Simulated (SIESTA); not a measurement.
HgS under changes of volume

One of the cells (25.548 Å³/atom); the others are scaled copies at fixed shape and fractional positions:

```
CELL_PARAMETERS angstrom
0.00000 2.94523 2.94523
2.94523 0.00000 2.94523
2.94523 2.94523 0.00000
ATOMIC_POSITIONS crystal
Hg 0.00000 0.00000 0.00000
S 0.75000 0.75000 0.75000
```

Measurements of this composition are mostly on another form, of space group No. 152.

```yaml
Program: SIESTA 5.4.2
Functional: PBE
Potentials_or_basis: PseudoDojo 0.4 standard (PBE files)
Basis: DZP (energy shift 0.003 Ry; two zetas on semicore shells)
Grid_cutoff: 800 Ry
Energy_shift: 0.003 Ry
k_mesh: 8 × 8 × 8
Occupations: fermi-dirac, width 0.05 eV
Spin: no spin polarisation
```

```csv
volume (Å³/atom),energy over the lowest point (meV/atom),pressure (GPa)
23.544,100.21,10.7
24.045,70.12,8.6
24.546,?,?
25.548,14.16,3.6
26.049,5.05,2.2
26.550,0.00,1.0
```

What does the run at 24.546 Å³/atom give?

Energy over the lowest point 46.21 meV/atom; pressure 6.8 GPa.

Worked out: A Birch-Murnaghan fit of order 3 (a polynomial in V^(-2/3)) to the other rows has its minimum at 27.02 Å³/atom, just outside them, with B0 = V·E''(V) = 57 GPa and B' = 4.6. It gives 46.15 meV/atom at 24.546 Å³/atom, against the run's 46.21, and -dE/dV = 6.8 GPa, against 6.8.

Energies are extrapolated to zero smearing.

Caveats: short orbitals over semicore shells can move pressures by several GPa; the basis of atomic orbitals isn't converged, which shifts pressures, moduli and gaps.

Timing: 6 timed runs behind this (PBE single point; inputs of 2 atoms) needed 59 to 81 s of wall time each (median 70 s), on one thread of Intel Xeon at 2.5 GHz (Skylake/Cascade Lake). Launch command of the longest: `siesta < HgS.fdf > HgS.out 2>&1`. The hosts were shared, so the times are rough.
